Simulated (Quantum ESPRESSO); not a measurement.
# AlP (F-43m) in Quantum ESPRESSO: band structure with r2SCAN

Aim: the band structure of AlP with r2SCAN.

All numbers are computed with Quantum ESPRESSO 7.5; they aren't measurements. Logs are shortened: lines on timing, memory, paths and dates and some standing lists are left out, and cuts for length are marked.

**What was measured.**

From a printed reference work, data compilation, for a bulk crystal of AlP at 4.2 K: band gap 2.505 eV (indirect).

How close the calculation comes is told below.

### 1 The structure

The structure is cubic, space group F-43m (No. 216). Conventional cell: a = 5.451 Å, b = 5.451 Å, c = 5.451 Å, α = 90.00°, β = 90.00°, γ = 90.00°. P (site symmetry -43m) has 4 Al at 2.36 Å as nearest neighbours. Around Al (site symmetry -43m) lie 4 P at 2.36 Å.

### 2 Band structure, r2SCAN

Contents of pw.in:

```
&CONTROL
  calculation = 'scf'
  prefix = 'pwscf'
  outdir = './tmp'
  pseudo_dir = './pseudo'
  tprnfor = .true.
  tstress = .true.
  disk_io = 'low'
/
&SYSTEM
  ibrav = 0
  nat = 2
  ntyp = 2
  ecutwfc = 75
  nbnd = 14
  input_dft = 'r2scan'
  occupations = 'smearing'
  smearing = 'fd'
  degauss = 0.00367493
  nosym = .true.
/
&ELECTRONS
  conv_thr = 1d-08
  electron_maxstep = 120
  mixing_beta = 0.5
/
ATOMIC_SPECIES
P     30.9738 P_ONCV_PBE-1.2.upf
Al    26.9815 Al_ONCV_PBE-1.2.upf
CELL_PARAMETERS angstrom
   0.0000000000    2.7255000000    2.7255000000
   2.7255000000    0.0000000000    2.7255000000
   2.7255000000    2.7255000000    0.0000000000
ATOMIC_POSITIONS crystal
P      0.7500000000    0.7500000000    0.7500000000
Al     0.0000000000    0.0000000000    0.0000000000
K_POINTS automatic
6 6 6 0 0 0
```

Contents of bands.in:

```
&CONTROL
  calculation = 'bands'
  prefix = 'pwscf'
  outdir = './tmp'
  pseudo_dir = './pseudo'
  disk_io = 'low'
  verbosity = 'high'
/
&SYSTEM
  ibrav = 0
  nat = 2
  ntyp = 2
  ecutwfc = 75
  nbnd = 14
  input_dft = 'r2scan'
  occupations = 'smearing'
  smearing = 'fd'
  degauss = 0.00367493
  nosym = .true.
/
&ELECTRONS
  conv_thr = 1d-08
  electron_maxstep = 120
  mixing_beta = 0.5
  diago_full_acc = .true.
  startingwfc = 'random'
/
ATOMIC_SPECIES
P     30.9738 P_ONCV_PBE-1.2.upf
Al    26.9815 Al_ONCV_PBE-1.2.upf
CELL_PARAMETERS angstrom
   0.0000000000    2.7255000000    2.7255000000
   2.7255000000    0.0000000000    2.7255000000
   2.7255000000    2.7255000000    0.0000000000
ATOMIC_POSITIONS crystal
P      0.7500000000    0.7500000000    0.7500000000
Al     0.0000000000    0.0000000000    0.0000000000
K_POINTS crystal
60
 0.0000000000  0.0000000000  0.0000000000 1
 0.0625000000  0.0000000000  0.0625000000 1
 0.1250000000  0.0000000000  0.1250000000 1
 0.1875000000  0.0000000000  0.1875000000 1
 0.2500000000  0.0000000000  0.2500000000 1
 0.3125000000  0.0000000000  0.3125000000 1
 0.3750000000  0.0000000000  0.3750000000 1
 0.4375000000  0.0000000000  0.4375000000 1
 0.5000000000  0.0000000000  0.5000000000 1
 0.5000000000  0.0625000000  0.5625000000 1
 0.5000000000  0.1250000000  0.6250000000 1
 0.5000000000  0.1875000000  0.6875000000 1
 0.5000000000  0.2500000000  0.7500000000 1
 0.4375000000  0.3125000000  0.7500000000 1
 0.3750000000  0.3750000000  0.7500000000 1
 0.3375000000  0.3375000000  0.6750000000 1
 0.3000000000  0.3000000000  0.6000000000 1
 0.2625000000  0.2625000000  0.5250000000 1
 0.2250000000  0.2250000000  0.4500000000 1
 0.1875000000  0.1875000000  0.3750000000 1
 0.1500000000  0.1500000000  0.3000000000 1
 0.1125000000  0.1125000000  0.2250000000 1
 0.0750000000  0.0750000000  0.1500000000 1
 0.0375000000  0.0375000000  0.0750000000 1
 0.0000000000  0.0000000000  0.0000000000 1
 0.0625000000  0.0625000000  0.0625000000 1
 0.1250000000  0.1250000000  0.1250000000 1
 0.1875000000  0.1875000000  0.1875000000 1
 0.2500000000  0.2500000000  0.2500000000 1
 0.3125000000  0.3125000000  0.3125000000 1
 0.3750000000  0.3750000000  0.3750000000 1
 0.4375000000  0.4375000000  0.4375000000 1
 0.5000000000  0.5000000000  0.5000000000 1
 0.5250000000  0.4500000000  0.5250000000 1
 0.5500000000  0.4000000000  0.5500000000 1
 0.5750000000  0.3500000000  0.5750000000 1
 0.6000000000  0.3000000000  0.6000000000 1
 0.6250000000  0.2500000000  0.6250000000 1
 0.5833333333  0.2500000000  0.6666666667 1
 0.5416666667  0.2500000000  0.7083333333 1
 0.5000000000  0.2500000000  0.7500000000 1
 0.5000000000  0.2857142857  0.7142857143 1
 0.5000000000  0.3214285714  0.6785714286 1
 0.5000000000  0.3571428571  0.6428571429 1
 0.5000000000  0.3928571429  0.6071428571 1
 0.5000000000  0.4285714286  0.5714285714 1
 0.5000000000  0.4642857143  0.5357142857 1
 0.5000000000  0.5000000000  0.5000000000 1
 0.4821428571  0.4821428571  0.5357142857 1
 0.4642857143  0.4642857143  0.5714285714 1
 0.4464285714  0.4464285714  0.6071428571 1
 0.4285714286  0.4285714286  0.6428571429 1
 0.4107142857  0.4107142857  0.6785714286 1
 0.3928571429  0.3928571429  0.7142857143 1
 0.3750000000  0.3750000000  0.7500000000 1
 0.6250000000  0.2500000000  0.6250000000 1
 0.5937500000  0.1875000000  0.5937500000 1
 0.5625000000  0.1250000000  0.5625000000 1
 0.5312500000  0.0625000000  0.5312500000 1
 0.5000000000  0.0000000000  0.5000000000 1
```

Potentials or basis: SG15 PBE 1.2.

Started as:

```
OMP_NUM_THREADS=1 mpirun -n 2 pw.x -nk 2 -in pw.in > pw.out
OMP_NUM_THREADS=1 mpirun -n 2 pw.x -nk 2 -in bands.in > bands.out
```

pw.out:

```text
This program is part of the open-source Quantum ESPRESSO suite
     for quantum simulation of materials; please cite
         "P. Giannozzi et al., J. Phys.:Condens. Matter 21 395502 (2009);
         "P. Giannozzi et al., J. Phys.:Condens. Matter 29 465901 (2017);
         "P. Giannozzi et al., J. Chem. Phys. 152 154105 (2020);
     in publications or presentations arising from this work. More details at

     IMPORTANT: XC functional enforced from input :
     Exchange-correlation= R2SCAN
                           (   0   0   0   0   0 497 498)
     Any further DFT definition will be discarded
     Please, verify this is what you really want

     K-points division:     npool     =       2
     Subspace diagonalization in iterative solution of the eigenvalue problem:
     a serial algorithm will be used

     G-vector sticks info
     --------------------
     sticks:   dense  smooth     PW     G-vecs:    dense   smooth      PW
     Sum        1099    1099    337                23973    23973    3943

     Using Slab Decomposition

     bravais-lattice index     =            0
     lattice parameter (alat)  =       7.2838  a.u.
     unit-cell volume          =     273.2531 (a.u.)^3
     number of atoms/cell      =            2
     number of atomic types    =            2
     number of electrons       =        16.00
     number of Kohn-Sham states=           14
     kinetic-energy cutoff     =      75.0000  Ry
     charge density cutoff     =     300.0000  Ry
     scf convergence threshold =      1.0E-08
     mixing beta               =       0.5000
     number of iterations used =            8  plain     mixing
     Exchange-correlation= R2SCAN
                           (   0   0   0   0   0 497 498)

     celldm(1)=   7.283834  celldm(2)=   0.000000  celldm(3)=   0.000000
     celldm(4)=   0.000000  celldm(5)=   0.000000  celldm(6)=   0.000000

     crystal axes: (cart. coord. in units of alat)
               a(1) = (   0.000000   0.707107   0.707107 )
               a(2) = (   0.707107   0.000000   0.707107 )
               a(3) = (   0.707107   0.707107   0.000000 )

     reciprocal axes: (cart. coord. in units 2 pi/alat)
               b(1) = ( -0.707107  0.707107  0.707107 )
               b(2) = (  0.707107 -0.707107  0.707107 )
               b(3) = (  0.707107  0.707107 -0.707107 )

     PseudoPot. # 1 for P  read from file:
     P_ONCV_PBE-1.2.upf
     Pseudo is Norm-conserving, Zval =  5.0
     Generated using ONCVPSP code by D. R. Hamann
     Using radial grid of  602 points,  4 beta functions with:
                l(1) =   0
                l(2) =   0
                l(3) =   1
                l(4) =   1

     PseudoPot. # 2 for Al read from file:
     Al_ONCV_PBE-1.2.upf
     Pseudo is Norm-conserving, Zval = 11.0
     Generated using ONCVPSP code by D. R. Hamann
     Using radial grid of  602 points,  4 beta functions with:
                l(1) =   0
                l(2) =   0
                l(3) =   1
                l(4) =   1

     atomic species   valence    mass     pseudopotential
     P                 5.00    30.97380     P ( 1.00)
     Al               11.00    26.98150     Al( 1.00)

     No symmetry found

   Cartesian axes

     site n.     atom                  positions (alat units)
         1        P      tau(   1) = (   1.0606602   1.0606602   1.0606602  )
         2        Al     tau(   2) = (   0.0000000   0.0000000   0.0000000  )

     number of k points=   112  Fermi-Dirac smearing, width (Ry)=  0.0037

     Number of k-points >= 100: set verbosity='high' to print them.

     Dense  grid:    23973 G-vectors     FFT dimensions: (  45,  45,  45)

     WARNING: libxc functional with ID  497 depends
      on external parameters: check the user_guide of
      QE if you need to modify them or to check their
      default values.

     WARNING: libxc functional with ID  498 depends
      on external parameters: check the user_guide of
      QE if you need to modify them or to check their
      default values.

     Initial potential from superposition of free atoms

     starting charge      15.8961, renormalised to      16.0000
     Starting wfcs are random

     Self-consistent Calculation

     iteration #  1     ecut=    75.00 Ry     beta= 0.50
     Davidson diagonalization with overlap
     ethr =  1.00E-02,  avg # of iterations =  8.6

     total energy              =    -151.73835426 Ry
     estimated scf accuracy    <      34.25979922 Ry

     iteration #  2     ecut=    75.00 Ry     beta= 0.50
     Davidson diagonalization with overlap
     ethr =  1.00E-02,  avg # of iterations =  1.0

     total energy              =    -151.79312329 Ry
     estimated scf accuracy    <       7.52798117 Ry

     iteration #  3     ecut=    75.00 Ry     beta= 0.50
     Davidson diagonalization with overlap
     ethr =  1.00E-02,  avg # of iterations =  1.0

     total energy              =    -151.79792846 Ry
     estimated scf accuracy    <       0.02956820 Ry

     iteration #  4     ecut=    75.00 Ry     beta= 0.50
     Davidson diagonalization with overlap
     ethr =  1.85E-04,  avg # of iterations =  1.8

     total energy              =    -151.79815521 Ry
     estimated scf accuracy    <       0.00103837 Ry

     iteration #  5     ecut=    75.00 Ry     beta= 0.50
     Davidson diagonalization with overlap
     ethr =  6.49E-06,  avg # of iterations =  4.7

     total energy              =    -151.79818617 Ry
     estimated scf accuracy    <       0.00001473 Ry

     iteration #  6     ecut=    75.00 Ry     beta= 0.50
     Davidson diagonalization with overlap
     ethr =  9.21E-08,  avg # of iterations =  2.7

     total energy              =    -151.79819082 Ry
     estimated scf accuracy    <       0.00000093 Ry

     iteration #  7     ecut=    75.00 Ry     beta= 0.50
     Davidson diagonalization with overlap
     ethr =  5.78E-09,  avg # of iterations =  2.0

     total energy              =    -151.79819092 Ry
     estimated scf accuracy    <       0.00000014 Ry

     iteration #  8     ecut=    75.00 Ry     beta= 0.50
     Davidson diagonalization with overlap
     ethr =  8.55E-10,  avg # of iterations =  1.8

     End of self-consistent calculation

     Number of k-points >= 100: set verbosity='high' to print the bands.

     the Fermi energy is     7.1042 ev

!    total energy              =    -151.79819093 Ry
     estimated scf accuracy    <          4.8E-09 Ry
     smearing contrib. (-TS)   =      -0.00000000 Ry
     internal energy E=F+TS    =    -151.79819093 Ry

     The total energy is F=E-TS. E is the sum of the following terms:
     one-electron contribution =    -104.37207286 Ry
     hartree contribution      =      45.30107861 Ry
     xc contribution           =     -19.17993068 Ry
     ewald contribution        =     -73.54726601 Ry

     convergence has been achieved in   8 iterations

     Forces acting on atoms (cartesian axes, Ry/au):

     atom    1 type  1   force =     0.00000049    0.00000003   -0.00000044
     atom    2 type  2   force =    -0.00000049   -0.00000003    0.00000044

     Total force =     0.000001     Total SCF correction =     0.000006
     SCF correction compared to forces is large: reduce conv_thr to get better values

     Computing stress (Cartesian axis) and pressure

          total   stress  (Ry/bohr**3)                   (kbar)     P=       20.04
   0.00013625  -0.00000000   0.00000001           20.04       -0.00        0.00
  -0.00000000   0.00013625  -0.00000000           -0.00       20.04       -0.00
   0.00000001  -0.00000000   0.00013625            0.00       -0.00       20.04

=------------------------------------------------------------------------------=
   JOB DONE.
=------------------------------------------------------------------------------=
```

It took 1.9 min on 2 MPI ranks of Intel Xeon 6975P-C (Granite Rapids), shared host; peak memory 0.24 GiB.

What came out:

| Item | Value |
| --- | --- |
| Free energy | -2065.3196 eV |
| Pressure | 2.0 GPa |
| Band gap on the k mesh | 1.88 eV, indirect (least direct gap 3.88 eV) |
| Band gap along the path | 1.88 eV, indirect (least direct gap 3.88 eV) |

Levels at the corners of the path, in eV from the valence-band top:
| point | band 5 | band 6 | band 7 | band 8 | band 9 | band 10 | band 11 | band 12 |
| --- | --- | --- | --- | --- | --- | --- | --- | --- |
| Γ | -12.10 | 0.00 | 0.00 | 0.00 | 3.88 | 5.07 | 5.07 | 5.07 |
| X | -9.67 | -5.47 | -2.18 | -2.18 | 1.88 | 2.85 | 12.07 | 12.07 |
| W | -9.62 | -5.04 | -3.30 | -2.89 | 4.69 | 6.52 | 6.68 | 6.99 |
| K | -9.70 | -5.16 | -3.54 | -1.79 | 2.79 | 5.59 | 9.14 | 9.46 |
| Γ | -12.10 | 0.00 | 0.00 | 0.00 | 3.88 | 5.07 | 5.07 | 5.07 |
| L | -10.36 | -5.71 | -0.79 | -0.79 | 3.30 | 5.27 | 5.27 | 8.92 |
| U | -9.70 | -5.16 | -3.54 | -1.79 | 2.79 | 5.59 | 9.14 | 9.46 |
| W | -9.62 | -5.04 | -3.30 | -2.89 | 4.69 | 6.52 | 6.68 | 6.99 |
| L | -10.36 | -5.71 | -0.79 | -0.79 | 3.30 | 5.27 | 5.27 | 8.92 |
| K | -9.70 | -5.16 | -3.54 | -1.79 | 2.79 | 5.59 | 9.14 | 9.46 |
| U | -9.70 | -5.16 | -3.54 | -1.79 | 2.79 | 5.59 | 9.14 | 9.46 |
| X | -9.67 | -5.47 | -2.18 | -2.18 | 1.88 | 2.85 | 12.07 | 12.07 |

Caveat: the potentials were made for another functional, which shifts forces and pressure.

### 3 How close it comes

Step 2. Against the measured gap of AlP, 2.505 eV (indirect; 4.2 K; a printed reference work, data compilation), the calculated 1.88 eV is off by -0.63 eV. The value is that of r2SCAN, without temperature or zero-point motion.
